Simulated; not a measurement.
How much do the gradients of CaMgAsO₄F depend on the method?

Cell: a Materials Project structure (computed, not necessarily an observed phase), taken as it stands.

```cif
data_structure
_symmetry_space_group_name_H-M 'P 1'
_symmetry_Int_Tables_number 1
_cell_length_a 5.6653
_cell_length_b 5.6653
_cell_length_c 7.2061
_cell_angle_alpha 103.894
_cell_angle_beta 103.894
_cell_angle_gamma 106.150
_cell_volume 203.64
loop_
_atom_site_label
_atom_site_type_symbol
_atom_site_fract_x
_atom_site_fract_y
_atom_site_fract_z
_atom_site_occupancy
Ca1 Ca 0.33174 0.66826 0.25000 1
Ca2 Ca 0.66826 0.33174 0.75000 1
Mg3 Mg 0.00000 0.00000 0.00000 1
Mg4 Mg 0.00000 0.00000 0.50000 1
As5 As 0.67819 0.32181 0.25000 1
As6 As 0.32181 0.67819 0.75000 1
O7 O 0.38054 0.26087 0.07828 1
O8 O 0.73913 0.61946 0.42172 1
O9 O 0.10204 0.67192 0.88035 1
O10 O 0.32808 0.89796 0.61965 1
O11 O 0.89796 0.32808 0.11965 1
O12 O 0.67192 0.10204 0.38035 1
O13 O 0.61946 0.73913 0.92172 1
O14 O 0.26087 0.38054 0.57828 1
F15 F 0.08171 0.91829 0.25000 1
F16 F 0.91829 0.08171 0.75000 1
```

Atom numbers follow the list; atoms alike are taken as one site, whose name carries the number of the first.

First run. The numbers come from a DFT calculation (PBE, plane waves and PAW, scalar-relativistic, 420 eV cutoff, Γ-centred 4×4×3 k-points, Fermi–Dirac smearing 0.02 eV).

```tsv
site	atom	V_zz (10²¹ V/m²)	η
Ca	1	4.52	0.36
Mg	3	-1.03	0.72
As	5	-1.25	0.84
O7	7	12.84	0.04
O9	9	13.05	0.05
F	15	-4.08	0.65
```

Second run. The same atoms and settings, except that the functional is r2SCAN and the cutoff is 500 eV.

(1) What does the second run give?

## Answers

(1) 

| site | atom | V_zz | η | change of V_zz |
| --- | --- | --- | --- | --- |
| Ca | 1 | 4.67 | 0.34 | +0.15 |
| Mg | 3 | -1.05 | 0.73 | -0.02 |
| As | 5 | -1.34 | 0.86 | -0.09 |
| O7 | 7 | 13.14 | 0.04 | +0.30 |
| O9 | 9 | 13.37 | 0.04 | +0.32 |
| F | 15 | -3.89 | 0.67 | +0.19 |

The largest change of V_zz is on O9, from 13.05 to 13.37. In per cent, |V_zz| changes by +3 on Ca, +2 on Mg, +7 on As, +2 on O, -5 on F (all sites that start above 0.5).

For the first run: The largest force is 0.3 eV/Å, so the atoms aren't at the calculated equilibrium and relaxing them would move these values.
For the second run: At this cell the r2SCAN pressure is -7 GPa, so with r2SCAN the cell would shrink if it were relaxed. The entry's cell may itself be off. The largest force is 0.9 eV/Å, so the atoms aren't at the calculated equilibrium and relaxing them would move these values.

Time and hardware: of two timed runs behind this (inputs of 16 atoms), the shorter needed 22 s of wall time and the longer 58 s, on one thread of Intel Xeon Platinum 8488C (Sapphire Rapids). Launch command: `dft run input.yaml --threads 1 --pin off --max-ram 2560MiB --backend cpu --events-out ev --progress --plain --runs-dir out`. The hosts were shared, and the program was a development build.
